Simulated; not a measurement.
# NiI2 (R-3m): a series of runs

Runs on NiI2. Level: r2SCAN. Tasks: single point, equation of state.

Everything below comes from runs of the program. Logs are shortened: lines on timing, memory, paths and dates and some standing lists are left out, and cuts for length are marked.

### Step 1. The structure

It takes space group R-3m (No. 166, trigonal). Conventional cell: a = 3.892 Å, b = 3.892 Å, c = 19.634 Å, α = 90.00°, β = 90.00°, γ = 120.00°. Around I (site symmetry 3m) lie 3 Ni at 2.78 Å. Ni (site symmetry -3m) is surrounded by 6 I at 2.78 Å.

### Step 2. Single point, r2SCAN, collinear spin, ferromagnetic start, 26.90 Å³/atom (volume scaled by 0.94)

input.yaml

```yaml
crystal:
  lattice:
    - [1.9062745676, 1.1005881347, 6.4110645529]
    - [-1.9062745676, 1.1005881347, 6.4110645529]
    - [0.0, -2.2011762695, 6.4110645529]
  atoms:
    - { symbol: I, position: [0.75, 0.75, 0.75] }
    - { symbol: I, position: [0.25, 0.25, 0.25] }
    - { symbol: Ni, position: [0.0, 0.0, 0.0], spin: 1.0 }
hamiltonian:
  xc: r2scan
  pseudopotentials: { kind: paw }
magnetization:
  spin_polarized: true
kpoints:
  mp_grid: { grid: [8, 8, 8] }
scf:
  occupations: { method: fermi_dirac, width: 0.05 }
output:
  forces: true
  stress: true
  eigenvalues: true
  write_density: true
  write_potential: true
  elf: true
  volumetric_format: npy
```

Potentials or basis: built-in PAW.

Run with:

```bash
$ dft run input.yaml --threads 2 --pin off --max-ram 5632MiB --backend cpu --events-out ev --progress --plain --runs-dir out
```

The log of the run:

```text
Warning: RAYON_NUM_THREADS=2 ignored (pool sized by the plan → 2); use --threads N
basis.fft_grid_basis auto: the FFT boxes are laid along the combinations [[1, -1, 0], [0, 1, 0], [0, -1, 1]] of the cell's own vectors, 3.813, 6.778 and 3.813 Å long. The dense box has 30×50×30 points. Along the cell's own vectors, as sized, it would have 50×50×50, 2.78 times as many. Of the 12 symmetry operations that the crystal satisfies within crystal.symmetry.tolerance (time reversal apart; of a slab, those that keep its plane) the dense box along the cell's own vectors carries 12, and the one as laid loses 8 of those. basis.fft_grid_basis: typed keeps the cell's own vectors: state it where this run's energies or levels are differenced outside the engine with another run's, or held beside a run that keeps those vectors. Those combinations have planes normal to reciprocal vector 3, as the cell's own vectors have. Each planar average written beside output.write_density, output.write_potential has a row for each plane of the box: 30. The volumetric files lie along those combinations, not along the cell's own vectors: a cube or XSF file states them, and fields.json those of NumPy files.
Engine: dft, aarch64-unknown-linux-gnu
Pseudopotentials: kind: paw
Pseudopotential: I, paw, valence charge 17, recommended cutoff 500 eV (meta_gga), I.paw
Pseudopotential: Ni, paw, valence charge 18, recommended cutoff 500 eV (meta_gga), Ni.paw
Functional definition: r2SCAN
  parameter k0 = 0.174
  parameter k1 = 0.065
  parameter a1 = 4.9479
  exchange = r2scan_x(k0 = k0, k1 = k1, a1 = a1)
  correlation = r2scan_c
Crystal: 3 atoms, lattice volume = 80.703 Å³
Basis set: ecut = 500 eV, 2021 PW (Γ), FFT grids on a1−a2, a2, −a2+a3, exchange–correlation on 120×200×120 points (64 copies of the dense FFT grid, shifted against one another)
Bands: 32, of which v1, the nominal top of the filled ones, is band 26 counted from 1 (25 counted from 0)
Symmetry: 12 space group operations
Space group: R-3m (ITA 166), of the structure as read, at distance tolerance 4.3e-5 Å
Magnetic group: BNS 166.97 (UNI 1327), of the structure as read, at distance tolerance 4.3e-5 Å
k-points: 65 of 512
Non-local potential: I, projectors of the file, l = 0: 2, l = 1: 2, l = 2: 2, l = 3: 2
Non-local potential: Ni, projectors of the file, l = 0: 3, l = 1: 2, l = 2: 3, l = 3: 1
PAW form: soft (Blöchl's): semilocal exchange-correlation on the pseudo side does not see the compensation charge
PAW frozen core: I, regenerated for the run's functional (the file was generated under x = pbe(κ = 0.804, μ = 0.2195149727645171), c = pbe(β = 0.06672455060314922))
PAW frozen core: Ni, regenerated for the run's functional (the file was generated under x = pbe(κ = 0.804, μ = 0.2195149727645171), c = pbe(β = 0.06672455060314922))
PAW one-centre angular grid: I, 590 points (default); XC on 160 Gauss nodes
PAW one-centre angular grid: Ni, 590 points (default); XC on 160 Gauss nodes
Initial density: superposition of atomic densities (chi_scale 0.1, normalization cell, long waves kept (reshape's long-wave potential 0.10 eV rms))
Starting moments: Σ|m| = 1 μB on 1 of 3 sites
Initial wavefunctions: pseudopotential atomic-orbital guess
Functional: x = r2scan, c = r2scan; τ floored in thin density (d = 2e-4 eV/Å³)
[... 24 lines left out ...]
SCF 1 converged in 20 iterations: F = -20902.193393 eV  dr2 = 4.19e-9
this state was not tested for a lower state beside it, because the mixer in use, unlike msr1, does not test its closes by its own steps (another_mixer; see scf.mixing.algorithm and scf.lower_state_search)
SCF converged after 20 iterations
Magnetization: 1.9999 μB (26.9999 up, 25.0001 down)
Absolute magnetization: 2.1182 μB (∫|ρ↑−ρ↓|, with the PAW one-centre terms)
Spin contamination: 0.0069 ħ² per cell (⟨S²⟩ above its minimum at these occupations)
Per-site moments (μB) at R_I (Å): [(0.19623805159901783, 1.1231850283495803), (0.19623805159901805, 1.1231850283495806), (1.406165522970519, 1.1231850283495803)]
Free energy (F): -20902.193393 eV
Harris-Foulkes:  -20902.193393 eV  (|F-HF|=8.76e-9)
Internal energy: -20902.193338 eV  (E = F + TS)
E sigma→0 (E₀):  -20902.193365 eV
Entropy (-TS):   -0.000054 eV (-0.018 meV/atom)
Fermi energy:    9.469472 eV
--- Per-component energies (eV) ---
  E_band       = -1161.512754
  E_kinetic    = 657.005720
  E_local      = -8826.276821  (includes V_loc(G=0)·N_el)
  E_nonlocal   = 466.946936
  E_hartree    = 4166.467078
  E_xc         = -318.918043
  E_vxc        = -392.515078  (∫ρ·V_xc dr)
  E_paw        = -11326.813695  (= ΣΔE_a)
  E_vpaw       = -1423.477844  (= ΣTr[D̂ρ^β])
  E_aug_tail   = 0.000176  (compensation charges beyond the density's cutoff)
  E_vtau       = 23.864855  (kinetic-family band-sum trace: ∫τ·v_τ [+ j·A + Jᵃ·Aᵃ] dr)
  E_ewald      = -5720.450726
  E_core_change = -0.153963  (= ΣΔE_core)
  E_smearing   = -0.000054  (= −TS)
  E_closure    = -0.000000  (closes the sum)
  Σ components = -20902.193393   (vs F -20902.193393, Δ=0.00e0)
--- Forces (eV/Å), atoms counted from 1 ---
  atom   1  I      0.00000000     0.00000000    -0.50939101
  atom   2  I      0.00000000    -0.00000000     0.50939101
  atom   3  Ni     0.00000000     0.00000000     0.00000000
  max |Σ_I F_I| component: 1.11e-16 eV/Å
--- Stress (GPa, compression-positive) ---
        4.290231       0.000000       0.000000
        0.000000       4.290231       0.000000
        0.000000       0.000000       1.262824
  P = ⅓ Tr σ = 3.2811 GPa (32.811 kbar)
--- Band table (eV; the first three rows and the last of 130) ---
  k-point 0 ↑: bands = ["-99.4141", "-58.3804", "-58.2882", "-58.2882", "-36.6918", "-36.6918", "-36.6916", "-36.6916", "-36.6820", "-36.6820", "-36.6798", "-36.6798", "-36.6787", "-36.6776", "-5.2929", "-4.0861", "3.2898", "4.7595", "4.7595", "6.2626", "6.2626", "6.4838", "8.3754", "8.5642", "8.5642", "8.9777", "8.9777", "13.7557", "14.3253", "16.0459", "16.0459", "17.8616"]
  k-point 1 ↑: bands = ["-99.4141", "-58.3804", "-58.2882", "-58.2882", "-36.6918", "-36.6916", "-36.6913", "-36.6911", "-36.6821", "-36.6820", "-36.6801", "-36.6799", "-36.6784", "-36.6774", "-5.1504", "-4.0165", "3.4842", "4.7025", "4.7630", "6.1380", "6.2497", "6.4459", "7.7208", "8.0317", "8.3605", "8.6045", "8.8354", "14.2844", "14.9693", "15.7935", "16.5169", "17.3405"]
  k-point 2 ↑: bands = ["-99.4141", "-58.3804", "-58.2884", "-58.2882", "-36.6917", "-36.6915", "-36.6900", "-36.6899", "-36.6822", "-36.6818", "-36.6807", "-36.6802", "-36.6776", "-36.6769", "-4.7596", "-3.8501", "3.9857", "4.6004", "4.7620", "5.3062", "6.2505", "6.3499", "6.6520", "7.0400", "7.8440", "8.4267", "8.6009", "13.6843", "15.4338", "16.4022", "16.9651", "17.3738"]
  k-point 64 ↓: bands = ["-96.8918", "-55.9028", "-55.8939", "-55.8939", "-36.6423", "-36.6423", "-36.6421", "-36.6421", "-36.6328", "-36.6328", "-36.6326", "-36.6326", "-36.6289", "-36.6287", "-4.7039", "-4.2724", "4.9228", "6.2100", "6.7333", "6.7333", "7.4102", "7.5372", "7.5372", "8.6062", "8.6062", "10.7969", "10.7969", "14.8473", "15.3400", "16.4856", "16.4856", "18.0325"]
```

rho_z.tsv:

```text
# z_ang	rho[e/angstrom^3]	rho_spin[e/angstrom^3]
# format = dft-planar-average/11
# lattice	1.906274568	1.100588135	6.411064553
# lattice	-1.906274568	1.100588135	6.411064553
# lattice	0.000000000	-2.201176270	6.411064553
# sites	3
# site	53	0.000000000	-0.000000000	14.424895244
# site	53	0.000000000	-0.000000000	4.808298415
# site	28	0.000000000	0.000000000	0.000000000
0.000000	1.201188e0	9.862208e-2
0.225947	1.123616e0	8.833183e-2
0.451894	9.483059e-1	6.512185e-2
0.677842	7.867556e-1	4.240923e-2
0.903789	7.054760e-1	2.660835e-2
1.129736	6.987122e-1	1.716970e-2
[... 22 lines left out ...]
6.326522	9.483059e-1	6.512185e-2
6.552469	1.123616e0	8.833183e-2
```

Run time: 51 s. Hardware: 2 threads of Arm Neoverse V2, shared host; peak memory 0.78 GiB.

Results:

```
Free energy            : -20902.1934 eV
Pressure               : 3.3 GPa
Largest force          : 0.509 eV/Å
Band gap on the k mesh : 0.57 eV, indirect (least direct gap 1.05 eV)
Net moment             : 2.00 μB per cell
Absolute moment        : 2.12 μB per cell
Site moments           : I +0.20; Ni +1.41 μB
```

Caveat: the magnetic or orbital state may not be the lowest; spin-orbit coupling is left out, which moves the levels of the heavy elements; the PAW data sets come from PBE, with cores solved anew for the run's functional, which leaves a small shift of forces and pressure.

### Step 3. Single point, r2SCAN, collinear spin, ferromagnetic start, 27.47 Å³/atom (volume scaled by 0.96)

Edit input.yaml of step 2 so:

```diff
@@ -2,5 +2,5 @@
   lattice:
-    - [1.9062745676, 1.1005881347, 6.4110645529]
-    - [-1.9062745676, 1.1005881347, 6.4110645529]
-    - [0.0, -2.2011762695, 6.4110645529]
+    - [1.9196994787, 1.1083390107, 6.4562143824]
+    - [-1.9196994787, 1.1083390107, 6.4562143824]
+    - [0.0, -2.2166780215, 6.4562143824]
   atoms:
```

Potentials or basis: built-in PAW.

Run with:

```bash
$ dft run input.yaml --threads 2 --pin off --max-ram 5632MiB --backend cpu --events-out ev --progress --plain --runs-dir out
```

Run time: 51 s. Hardware: 2 threads of Arm Neoverse V2, shared host; peak memory 0.79 GiB.

Results (log left out):

- Free energy: -20902.2222 eV
- Pressure: 2.1 GPa
- Largest force: 0.603 eV/Å
- Band gap on the k mesh: 0.64 eV, indirect (least direct gap 1.10 eV)
- Net moment: 2.00 μB per cell
- Absolute moment: 2.12 μB per cell
- Site moments: I +0.20; Ni +1.42 μB

Caveat: the magnetic or orbital state may not be the lowest; spin-orbit coupling is left out, which moves the levels of the heavy elements; the PAW data sets come from PBE, with cores solved anew for the run's functional, which leaves a small shift of forces and pressure.

### Step 4. Single point, r2SCAN, collinear spin, ferromagnetic start, 28.05 Å³/atom (volume scaled by 0.98)

Edit input.yaml of step 3 so:

```diff
@@ -2,5 +2,5 @@
   lattice:
-    - [1.9196994787, 1.1083390107, 6.4562143824]
-    - [-1.9196994787, 1.1083390107, 6.4562143824]
-    - [0.0, -2.2166780215, 6.4562143824]
+    - [1.9329392038, 1.1159829696, 6.5007414058]
+    - [-1.9329392038, 1.1159829696, 6.5007414058]
+    - [0.0, -2.2319659393, 6.5007414058]
   atoms:
```

Run with:

```bash
$ dft run input.yaml --threads 2 --pin off --max-ram 5632MiB --backend cpu --events-out ev --progress --plain --runs-dir out
```

It took 60 s on 2 threads of Arm Neoverse V2, shared host; peak memory 0.82 GiB.

It converged, with:

- Free energy: -20902.2391 eV
- Pressure: 1.1 GPa
- Largest force: 0.688 eV/Å
- Band gap on the k mesh: 0.70 eV, indirect (least direct gap 1.15 eV)
- Net moment: 2.00 μB per cell
- Absolute moment: 2.12 μB per cell
- Site moments: I +0.19; Ni +1.43 μB

Caveat: the magnetic or orbital state may not be the lowest; spin-orbit coupling is left out, which moves the levels of the heavy elements; the PAW data sets come from PBE, with cores solved anew for the run's functional, which leaves a small shift of forces and pressure.

### Step 5. Single point, r2SCAN, collinear spin, ferromagnetic start, 28.62 Å³/atom

Edit input.yaml of step 4 so:

```diff
@@ -2,5 +2,5 @@
   lattice:
-    - [1.9329392038, 1.1159829696, 6.5007414058]
-    - [-1.9329392038, 1.1159829696, 6.5007414058]
-    - [0.0, -2.2319659393, 6.5007414058]
+    - [1.946, 1.1235236238, 6.5446666667]
+    - [-1.946, 1.1235236238, 6.5446666667]
+    - [0.0, -2.2470472477, 6.5446666667]
   atoms:
@@ -22,5 +22 @@
   eigenvalues: true
-  write_density: true
-  write_potential: true
-  elf: true
-  volumetric_format: npy
```

Run with:

```bash
$ dft run input.yaml --threads 2 --pin off --max-ram 5632MiB --backend cpu --events-out ev --progress --plain --runs-dir out
```

It took 50 s on 2 threads of Arm Neoverse V2, shared host; peak memory 0.82 GiB.

It converged, with:

| Item | Value |
| --- | --- |
| Free energy | -20902.2455 eV |
| Pressure | 0.1 GPa |
| Largest force | 0.767 eV/Å |
| Band gap on the k mesh | 0.75 eV, indirect (least direct gap 1.18 eV) |
| Net moment | 2.00 μB per cell |
| Absolute moment | 2.12 μB per cell |
| Site moments | I +0.19; Ni +1.44 μB |

Caveat: the magnetic or orbital state may not be the lowest; spin-orbit coupling is left out, which moves the levels of the heavy elements; the PAW data sets come from PBE, with cores solved anew for the run's functional, which leaves a small shift of forces and pressure.

### Step 6. Single point, r2SCAN, collinear spin, ferromagnetic start, 29.19 Å³/atom (volume scaled by 1.02)

Edit input.yaml of step 5 so:

```diff
@@ -2,5 +2,5 @@
   lattice:
-    - [1.946, 1.1235236238, 6.5446666667]
-    - [-1.946, 1.1235236238, 6.5446666667]
-    - [0.0, -2.2470472477, 6.5446666667]
+    - [1.9588877928, 1.1309643944, 6.5880100932]
+    - [-1.9588877928, 1.1309643944, 6.5880100932]
+    - [0.0, -2.261928789, 6.5880100932]
   atoms:
```

Potentials or basis: built-in PAW.

Run with:

```bash
$ dft run input.yaml --threads 2 --pin off --max-ram 5632MiB --backend cpu --events-out ev --progress --plain --runs-dir out
```

It took 54 s on 2 threads of Arm Neoverse V2, shared host; peak memory 0.83 GiB.

Results (log left out):

```
Free energy            : -20902.2424 eV
Pressure               : -0.7 GPa
Largest force          : 0.840 eV/Å
Band gap on the k mesh : 0.80 eV, indirect (least direct gap 1.21 eV)
Net moment             : 2.00 μB per cell
Absolute moment        : 2.12 μB per cell
Site moments           : I +0.19; Ni +1.45 μB
```

Caveat: the magnetic or orbital state may not be the lowest; spin-orbit coupling is left out, which moves the levels of the heavy elements; the PAW data sets come from PBE, with cores solved anew for the run's functional, which leaves a small shift of forces and pressure.

### Step 7. Single point, r2SCAN, collinear spin, ferromagnetic start, 29.76 Å³/atom (volume scaled by 1.04)

Edit input.yaml of step 6 so:

```diff
@@ -2,5 +2,5 @@
   lattice:
-    - [1.9588877928, 1.1309643944, 6.5880100932]
-    - [-1.9588877928, 1.1309643944, 6.5880100932]
-    - [0.0, -2.261928789, 6.5880100932]
+    - [1.9716081998, 1.1383085249, 6.6307905782]
+    - [-1.9716081998, 1.1383085249, 6.6307905782]
+    - [0.0, -2.2766170498, 6.6307905782]
   atoms:
```

Run with:

```bash
$ dft run input.yaml --threads 2 --pin off --max-ram 5632MiB --backend cpu --events-out ev --progress --plain --runs-dir out
```

Wall time 55 s (2 threads of Arm Neoverse V2, shared host); peak memory 0.83 GiB.

It converged, with:

```
Free energy            : -20902.2308 eV
Pressure               : -1.4 GPa
Largest force          : 0.906 eV/Å
Band gap on the k mesh : 0.85 eV, indirect (least direct gap 1.23 eV)
Net moment             : 2.00 μB per cell
Absolute moment        : 2.12 μB per cell
Site moments           : I +0.19; Ni +1.46 μB
```

Caveat: the magnetic or orbital state may not be the lowest; spin-orbit coupling is left out, which moves the levels of the heavy elements; the PAW data sets come from PBE, with cores solved anew for the run's functional, which leaves a small shift of forces and pressure.

### Step 8. Single point, r2SCAN, collinear spin, ferromagnetic start, 30.34 Å³/atom (volume scaled by 1.06)

Edit input.yaml of step 7 so:

```diff
@@ -2,5 +2,5 @@
   lattice:
-    - [1.9716081998, 1.1383085249, 6.6307905782]
-    - [-1.9716081998, 1.1383085249, 6.6307905782]
-    - [0.0, -2.2766170498, 6.6307905782]
+    - [1.9841665524, 1.1455590931, 6.6730260518]
+    - [-1.9841665524, 1.1455590931, 6.6730260518]
+    - [0.0, -2.2911181863, 6.6730260518]
   atoms:
```

Run with:

```bash
$ dft run input.yaml --threads 2 --pin off --max-ram 5632MiB --backend cpu --events-out ev --progress --plain --runs-dir out
```

Wall time 55 s (2 threads of Arm Neoverse V2, shared host); peak memory 0.84 GiB.

The run converged. Its results:

```
Free energy            : -20902.2116 eV
Pressure               : -2.1 GPa
Largest force          : 0.967 eV/Å
Band gap on the k mesh : 0.89 eV, indirect (least direct gap 1.24 eV)
Net moment             : 2.00 μB per cell
Absolute moment        : 2.12 μB per cell
Site moments           : I +0.19; Ni +1.46 μB
```

Caveat: the magnetic or orbital state may not be the lowest; spin-orbit coupling is left out, which moves the levels of the heavy elements; the PAW data sets come from PBE, with cores solved anew for the run's functional, which leaves a small shift of forces and pressure.

### Step 9. Equation of state, r2SCAN, collinear spin, ferromagnetic start

Potentials or basis: built-in PAW.

No new run: the results of the series are fitted here.

Results:

| Quantity | Value |
| --- | --- |
| Equilibrium volume | 28.71 Å³/atom |
| Bulk modulus at fixed shape and positions | 44 GPa |
| Pressure derivative of the bulk modulus | 4.6 |

Energy against volume, from the lowest point:
```tsv
volume (Å³/atom)	energy (meV/atom)
26.901	17.36
27.473	7.77
28.046	2.12
28.618	0.00
29.191	1.04
29.763	4.89
30.335	11.28
```

Caveat: the magnetic or orbital state may not be the lowest; the cell was scaled at fixed shape and fractional positions, which overstates the stiffness of a crystal with free parameters, most of all of layers and chains; the PAW data sets were made with another functional, which shifts forces and pressure a little. The run has no spin-orbit coupling, so splittings on I are missing.
